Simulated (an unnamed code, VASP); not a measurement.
## Two plane-wave programs on ZrS

```
Zr S
1.0
     0.00000    2.62500    2.62500
     2.62500    0.00000    2.62500
     2.62500    2.62500    0.00000
Zr S
1 1
Direct
  0.00000 0.00000 0.00000
  0.50000 0.50000 0.50000
```

Alike in both runs: task single point; functional RPBE; k mesh 9 × 9 × 9; occupations gaussian, width 0.01 eV; no spin polarisation.

```csv
,VASP,unnamed code
version,VASP 6.6.1,unnamed code
potentials or method,"VASP PAW PBE potentials, release 64 (Zr_sv, S)",JTH PAW
plane-wave cutoff (eV),520,990
valence electrons in the cell,18,18
```

```csv
,VASP,unnamed code,unnamed code less VASP
gap on the k mesh at the Fermi level (eV),none,none,-
pressure (GPa),0.7,0.7,0.00
```

A gap of «none» marks a metal or a gap that the smearing closes.

Caveats: the PAW data sets were made with another functional, which shifts forces and pressure a little (VASP).

Time and hardware:

- unnamed code: 6.7 s of wall time on 1 thread of an Arm Neoverse V1, started by `dft run input.yaml --threads 1 --pin off --max-ram 2560MiB --backend cpu --events-out ev --progress --plain --runs-dir out`.

Each run was timed once on a host shared with other jobs, which can slow it. A run may also have computed things that aren't shown. The unnamed code was a development build. These times show the scale of the cost.
